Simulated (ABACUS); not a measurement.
Crystal: Al2Ru.

```
Ru Al
1.0
    -1.56042    1.56042    4.22181
     1.56042   -1.56042    4.22181
     1.56042    1.56042   -4.22181
Ru Al
1 2
Direct
  0.00000 0.00000 0.00000
  0.34080 0.34080 0.00000
  0.65920 0.65920 0.00000
```

The cell comes from a database or a generator and needn't be the stable form of this composition.

| Property | Result |
| --- | --- |
| Program | ABACUS 3.10.1 |
| Task | single point |
| Functional | PBE |
| Potentials or basis | PseudoDojo NC SR 0.4.1 PBE standard |
| Cutoff | 1143 eV |
| Density cutoff | 4572 eV |
| Basis | plane waves |
| k mesh | 12 × 12 × 12 |
| Occupations | fermi-dirac, width 0.05 eV |
| Spin | no spin polarisation |

On this cell: pressure 3.8 GPa; largest force 0.065 eV/Å; band gap on the k mesh none (metal or under the smearing width).

The same run follows on a disturbed copy (atoms moved at random, drawn with an rms of 0.05 Å):

```
Ru Al
1.0
    -1.56042    1.56042    4.22181
     1.56042   -1.56042    4.22181
     1.56042    1.56042   -4.22181
Ru Al
1 2
Direct
  0.01481 0.00199 0.00329
  0.33971 0.33851 0.99676
  0.65565 0.64251 0.98224
```

Q: What does the disturbed cell give?

A: The energy (extrapolated to zero smearing) moves by +9.4 meV/atom; pressure 4.3 GPa; largest force 0.632 eV/Å; band gap on the k mesh none (metal or under the smearing width).

Forces in eV/Å, atoms in the order of the input:
```
Ru  -0.152 -0.287 -0.542
Al  -0.161  0.096  0.102
Al   0.313  0.190  0.440
```

Stress tensor (GPa, compression positive):
```
4.43 0.08 0.12
0.08 4.46 0.20
0.12 0.20 4.00
```

Caveats: there are fewer bands than atomic start orbitals, so a level may be missed at k points of high symmetry.

Time and hardware: of two timed runs behind this (PBE single point; inputs of 3 atoms), the shorter took 74 s of wall time and the longer 6.5 min, on 4 MPI ranks of Intel Xeon Platinum 8375C (Ice Lake). Launch command: `OMP_NUM_THREADS=1 mpirun -np 4 abacus > log`. The hosts were shared with other jobs.
